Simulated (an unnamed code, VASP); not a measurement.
# BP in VASP and in the unnamed code

Contents of INCAR:

```
SYSTEM = BP
ALGO = Normal
EDIFF = 1E-6
ENCUT = 520
GGA = PE
ISIF = 2
ISMEAR = 0
LASPH = .TRUE.
LCHARG = .TRUE.
LELF = .TRUE.
LREAL = .FALSE.
LVHAR = .TRUE.
LWAVE = .FALSE.
NBANDS = 16
NELM = 100
PREC = Accurate
SIGMA = 0.05
```

Contents of KPOINTS:

```
k-points
0
G
  12 12 6
  0 0 0
```

POSCAR

```
BP
1.0
    3.1883156361      0.0000000000      0.0000000000
   -1.5941578181      2.7611623362      0.0000000000
    0.0000000000      0.0000000000      5.2900735300
B P
2 2
Direct
    0.6666666667      0.3333333333      0.5004073400
    0.3333333333      0.6666666667      0.0004073400
    0.6666666667      0.3333333333      0.8745926600
    0.3333333333      0.6666666667      0.3745926600
```

Input for the unnamed code:

```yaml
crystal:
  lattice:
    - [3.1883156361, 0.0, 0.0]
    - [-1.5941578181, 2.7611623362, 0.0]
    - [0.0, 0.0, 5.29007353]
  atoms:
    - { symbol: B, position: [0.6666666667, 0.3333333333, 0.50040734] }
    - { symbol: B, position: [0.3333333333, 0.6666666667, 0.00040734] }
    - { symbol: P, position: [0.6666666667, 0.3333333333, 0.87459266] }
    - { symbol: P, position: [0.3333333333, 0.6666666667, 0.37459266] }
basis:
  ecutwfc: 420
kpoints:
  mp_grid: { grid: [12, 12, 6] }
hamiltonian:
  xc: pbe
scf:
  occupations: { method: gaussian, width: 0.05 }
output:
  forces: true
  stress: true
  eigenvalues: true
```

Measurements of this composition are mostly on another form, of space group No. 216.

Alike in both runs: task single point; functional PBE; k mesh 12 × 12 × 6; occupations gaussian, width 0.05 eV; no spin polarisation.

```csv
,VASP,unnamed code
version,VASP 6.6.1,unnamed code
potentials or method,"VASP PAW PBE potentials, release 64 (B, P)","scalar-relativistic, plane waves, PAW"
plane-wave cutoff (eV),520,420
valence electrons in the cell,16,16
```

The unnamed code gave:

```
gap on the k mesh at the Fermi level (eV)       : 1.03
least direct gap on the mesh (eV)               : 2.75
pressure (GPa)                                  : 1.7
largest component of the traceless stress (GPa) : 0.17
```

Problem. Which values does VASP return?

Solution. gap on the k mesh at the Fermi level (eV): 1.02; least direct gap on the mesh (eV): 2.74; pressure (GPa): 1.4; largest component of the traceless stress (GPa): 0.18.

A k mesh can miss the band edges.
